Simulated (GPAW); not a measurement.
# In (P6_3/mmc) in GPAW: settings compared, part 2 of 2

GPAW 26.7.0.

## Step 5: Relaxation of cell and atoms, PBEsol+D3(BJ)+ATM

Input file run.py:

```python
from ase import Atoms
from ase.calculators.mixing import SumCalculator
from ase.filters import FrechetCellFilter
from ase.io import write
from ase.optimize import BFGS
from dftd3.ase import DFTD3
from gpaw import GPAW, PW, setup_paths

setup_paths.insert(0, '.')

atoms = Atoms(['In', 'In'],
              cell=[[3.335484782, 0.0, 0.0],
                    [-1.667742391, 2.8886145552, 0.0],
                    [0.0, 0.0, 5.50914292]],
              scaled_positions=[[0.6666666667, 0.3333333333, 0.75],
                                [0.3333333333, 0.6666666667, 0.25]],
              pbc=True)

calc = GPAW(mode=PW(600),
            xc='PBEsol',
            kpts={'size': (8, 8, 4), 'gamma': True},
            occupations={'name': 'fermi-dirac', 'width': 0.05},
            nbands=23,
            convergence={'density': 1e-05, 'forces': 0.0001},
            maxiter=150,
            txt='gpaw.txt')
atoms.calc = SumCalculator([calc, DFTD3(damping='d3bj', params_tweaks=dict(method='pbesol', atm=True))])
opt = BFGS(FrechetCellFilter(atoms), trajectory='relax.traj', logfile='-')
done = opt.run(fmax=0.02, steps=60)
calc.write('gs.gpw')
write('result.traj', atoms)
print('Converged:', done)
print('Cell:', atoms.cell.cellpar().round(4))
print('Volume:', round(atoms.get_volume(), 4))
print(atoms.get_scaled_positions().round(5))
```

Run with:

```console
$ gpaw-setup -f PBEsol In
$ OMP_NUM_THREADS=1 python run.py
```

The run converged. Its results:

```
Free energy                            : -7.0605 eV
Relaxed volume                         : 24.56 Å³/atom
Relaxed cell                           : a = 3.162 Å, b = 3.162 Å, c = 5.672 Å, α = 90.00°, β = 90.00°, γ = 120.00°
Space group after relaxing (to 0.05 Å) : P6_3/mmc (No. 194)
Energy gained by relaxing              : 43.8 meV/atom
Ionic steps                            : 10
Pressure after relaxing                : 0.0 GPa
Band gap on the k mesh                 : none (metal or under the smearing width)
Dispersion energy per atom             : -0.364 eV
```

The path:
| step | energy change (eV) | largest force (eV/Å) | pressure (GPa) | volume (Å³) |
| --- | --- | --- | --- | --- |
| 1 | 0.0000 | 0.0000 | -3.67 | 53.08 |
| 2 | -0.0152 | 0.0000 | -3.25 | 52.39 |
| 3 | -0.0622 | 0.0000 | 1.35 | 47.41 |
| 4 | -0.0666 | 0.0000 | 0.09 | 48.46 |
| 5 | -0.0684 | 0.0000 | 0.07 | 48.48 |
| 6 | -0.0784 | 0.0000 | 0.15 | 48.54 |
| 7 | 0.0286 | 0.0001 | 1.64 | 49.18 |
| 8 | -0.0873 | 0.0001 | 0.07 | 49.10 |
| 9 | -0.0876 | 0.0000 | 0.00 | 49.08 |
| 10 | -0.0876 | 0.0000 | 0.00 | 49.12 |

Final structure:
```xyz
2
Lattice="3.1620 0.0000 0.0000 -1.5810 2.7384 0.0000 0.0000 0.0000 5.6724" Properties=species:S:1:pos:R:3 pbc="T T T"
In    1.5810    0.9128    4.2543
In    0.0000    1.8256    1.4181
```

Levels at points of the mesh, in eV from the Fermi level:
```
           k point  band 11  band 12  band 13  band 14  band 15  band 16
(0.00, 0.00, 0.00)   -10.06    -5.43    -4.04     8.69    10.05    10.05
(0.00, 0.00, 0.50)    -8.77    -8.77     1.77     1.77    10.97    10.97
(0.50, 0.50, 0.00)    -4.61    -4.20    -0.32    -0.17     0.84     2.84
(0.50, 0.50, 0.50)    -3.42    -3.42    -2.88    -2.88     5.58     5.58
```

Caveat: the real-space grid changes only in steps as the cell moves; pairwise dispersion overbinds metals, which lowers pressure and volume.

## Step 6: Relaxation of cell and atoms, PBEsol+D4

run.py, as its differences from that of step 5:

```diff
@@ -5,3 +5,3 @@
 from ase.optimize import BFGS
-from dftd3.ase import DFTD3
+from dftd4.ase import DFTD4
 from gpaw import GPAW, PW, setup_paths
@@ -26,3 +26,3 @@
             txt='gpaw.txt')
-atoms.calc = SumCalculator([calc, DFTD3(damping='d3bj', params_tweaks=dict(method='pbesol', atm=True))])
+atoms.calc = SumCalculator([calc, DFTD4(method='pbesol')])
 opt = BFGS(FrechetCellFilter(atoms), trajectory='relax.traj', logfile='-')
```

Potentials or basis: PAW data sets generated in the run's folder for this functional, pw.

Run with:

```console
$ gpaw-setup -f PBEsol In
$ OMP_NUM_THREADS=1 python run.py
```

gpaw.txt:

```text
__  _  _
 | _ |_)|_||  |
 |__||  | ||/\| - 26.7.0

Input parameters:
  mode=PW(ecut=600.0),
  convergence={'density': 1e-05, 'forces': 0.0001},
  kpts=MonkhorstPack(size=(8, 8, 4), gamma=True),
  maxiter=150,
  nbands=23,
  occupations=Occupations(name='fermi-dirac', width=0.05),
  xc=XC(name='PBEsol')

Diagonalizing LCAO Hamiltonian
Converting LCAO to pw mode

           In

        In

Atoms  # Å, Bohr magnetons
|   | symbol |         x |        y |        z |    initial magnetic moments |
|---|--------|-----------|----------|----------|-----------------------------|
| 0 |     In |  1.667742 | 0.962872 | 4.131857 | ( 0.0000,  0.0000,  0.0000) |
| 1 |     In | -0.000000 | 1.925743 | 1.377286 | ( 0.0000,  0.0000,  0.0000) |

Unit cell  # Å
| periodic |         x |        y |        z |  lengths |     angles |
|----------|-----------|----------|----------|----------|------------|
|      yes |  3.335485 | 0.000000 | 0.000000 | 3.335485 |  90.000000 |
|      yes | -1.667742 | 2.888615 | 0.000000 | 3.335485 |  90.000000 |
|      yes |  0.000000 | 0.000000 | 5.509143 | 5.509143 | 120.000000 |

Number of symmetries: 12
Symmetry operations  # r_c * U_cc + t_c -> r_c
|    | kind |            matrix            |
|----|------|------------------------------|
|  0 |  σ   |  1, 1, 0,  0,-1, 0,  0, 0, 1 |
|  1 |  S6  |  1, 1, 0, -1, 0, 0,  0, 0,-1 |
|  2 |  E   |  1, 0, 0,  0, 1, 0,  0, 0, 1 |
|  3 |  C2  |  1, 0, 0, -1,-1, 0,  0, 0,-1 |
|  4 |  C2  |  0, 1, 0,  1, 0, 0,  0, 0,-1 |
|  5 |  C3  |  0, 1, 0, -1,-1, 0,  0, 0, 1 |
|  6 |  S6  |  0,-1, 0,  1, 1, 0,  0, 0,-1 |
|  7 |  σ   |  0,-1, 0, -1, 0, 0,  0, 0, 1 |
|  8 |  σ   | -1, 0, 0,  1, 1, 0,  0, 0, 1 |
[... 169 lines left out ...]
No gap
No difference between direct/indirect transitions

Stress tensor  # eV/Ang^3
|         x |         y |        z |
|-----------|-----------|----------|
|  0.013185 | -0.000000 | 0.000000 |
| -0.000000 |  0.013185 | 0.000000 |
|  0.000000 |  0.000000 | 0.004384 |

Forces  # eV/Ang
|        x |        y |        z |
|----------|----------|----------|
|  0.00000 |  0.00000 |  0.00001 |  # In   0
| -0.00000 | -0.00000 | -0.00001 |  # In   1
[... 146 lines left out ...]
SCF iterations
|iter     | |      energy | eigst |  dens |force |
|---------|-|-------------|-------|-------|------|
|iter:   1| |   -6.303239 | -2.03 |       |      |
|iter:   2| |   -6.301990 | -4.41 | -2.26 |      |
|iter:   3| |   -6.296541c| -3.86 | -2.30 |      |
|iter:   4| |   -6.296608c| -4.81 | -2.99 |      |
|iter:   5| |   -6.296675c| -4.98 | -3.31 |      |
|iter:   6| |   -6.296674c| -7.29 | -4.35 |      |
|iter:   7| |   -6.296674c| -7.76c| -4.83 |      |
|iter:   8| |   -6.296674c| -9.07c| -5.53c|      |
|iter:   9| |   -6.296674c| -9.52c| -5.79c|-3.65 |
|iter:  10| |   -6.296674c|-10.21c| -6.36c|-4.61c|

Converged in 10 steps
Energy contributions relative to reference atoms: (reference = -319805.218446)

Energy contributions:
  Kinetic:          20.667019
  Coulomb:         -18.889171
  Zero:              0.315722
  External:          0.000000
  Xc:               -8.382385
  Entropy:          -0.015716
  Spinorbit:         0.000000
  ----------------------------
  Free energy:      -6.304532
  Extrapolated:     -6.296674
[... 28 lines left out ...]
No gap
No difference between direct/indirect transitions

Stress tensor  # eV/Ang^3
|         x |         y |        z |
|-----------|-----------|----------|
|  0.011350 | -0.000000 | 0.000000 |
| -0.000000 |  0.011350 | 0.000000 |
|  0.000000 |  0.000000 | 0.001332 |

Forces  # eV/Ang
|       x |        y |        z |
|---------|----------|----------|
| 0.00000 |  0.00000 | -0.00000 |  # In   0
| 0.00000 | -0.00000 |  0.00000 |  # In   1

Interpolating wave functions to new cell

           In
[... 1729 lines left out ...]
Forces  # eV/Ang
|        x |        y |        z |
|----------|----------|----------|
| -0.00000 |  0.00000 |  0.00003 |  # In   0
|  0.00000 | -0.00000 | -0.00003 |  # In   1

# Writing to gs.gpw (mode='')
```

What came out:

| Quantity | Value |
| --- | --- |
| Free energy | -6.7814 eV |
| Relaxed volume | 25.03 Å³/atom |
| Relaxed cell | a = 3.178 Å, b = 3.178 Å, c = 5.724 Å, α = 90.00°, β = 90.00°, γ = 120.00° |
| Space group after relaxing (to 0.05 Å) | P6_3/mmc (No. 194) |
| Energy gained by relaxing | 34.7 meV/atom |
| Ionic steps | 10 |
| Pressure after relaxing | 0.0 GPa |
| Band gap on the k mesh | none (metal or under the smearing width) |
| Dispersion energy per atom | -0.219 eV |

The path:
```tsv
step	energy change (eV)	largest force (eV/Å)	pressure (GPa)	volume (Å³)
1	0.0000	0.0000	-2.87	53.08
2	-0.0095	0.0000	-2.53	52.54
3	-0.0424	0.0000	1.05	48.45
4	-0.0452	0.0000	0.23	49.20
5	-0.0473	0.0000	0.06	49.35
6	-0.0558	0.0000	-0.09	49.69
7	0.0365	0.0001	1.54	50.10
8	-0.0694	0.0001	-0.19	50.32
9	-0.0694	0.0001	0.10	49.94
10	-0.0695	0.0000	0.02	50.07
```

Final structure:
```
In
1.0
     3.17815    0.00000    0.00000
    -1.58908    2.75236    0.00000
     0.00000    0.00000    5.72395
In
2
Cartesian
  1.5891 0.9175 4.2930
  0.0000 1.8349 1.4310
```

Levels at points of the mesh, in eV from the Fermi level:
```csv
k point,band 11,band 12,band 13,band 14,band 15,band 16
"(0.00, 0.00, 0.00)",-9.93,-5.45,-3.96,8.47,9.94,9.94
"(0.00, 0.00, 0.50)",-8.67,-8.67,1.69,1.69,10.84,10.84
"(0.50, 0.50, 0.00)",-4.57,-4.12,-0.35,-0.26,0.85,2.82
"(0.50, 0.50, 0.50)",-3.39,-3.39,-2.84,-2.84,5.46,5.46
```

Caveat: the real-space grid changes only in steps as the cell moves; pairwise dispersion overbinds metals, which lowers pressure and volume.

## Step 7: The runs side by side

| level | gap on the mesh (eV) | pressure (GPa) | relaxed volume (Å³/atom) |
| --- | --- | --- | --- |
| PBEsol | none | 0.0 | 25.82 |
| PBEsol+D3 | none | 0.0 | 25.10 |
| PBEsol+D3(BJ) | none | 0.0 | 24.44 |
| PBEsol+D3(BJ)+ATM | none | 0.0 | 24.56 |
| PBEsol+D4 | none | 0.0 | 25.03 |

Alike in all rows: task relaxation of cell and atoms; potentials or basis PAW data sets generated in the run's folder for this functional, pw; no spin polarisation; cell relaxed; k mesh 8 × 8 × 4; cutoff (eV) 600; smearing fermi-dirac 0.05 eV.

Caveats: the real-space grid changes only in steps as the cell moves; pairwise dispersion overbinds metals, which lowers pressure and volume (some runs).

Total energies depend on the potentials used, so only differences within one code and one set of settings carry meaning.
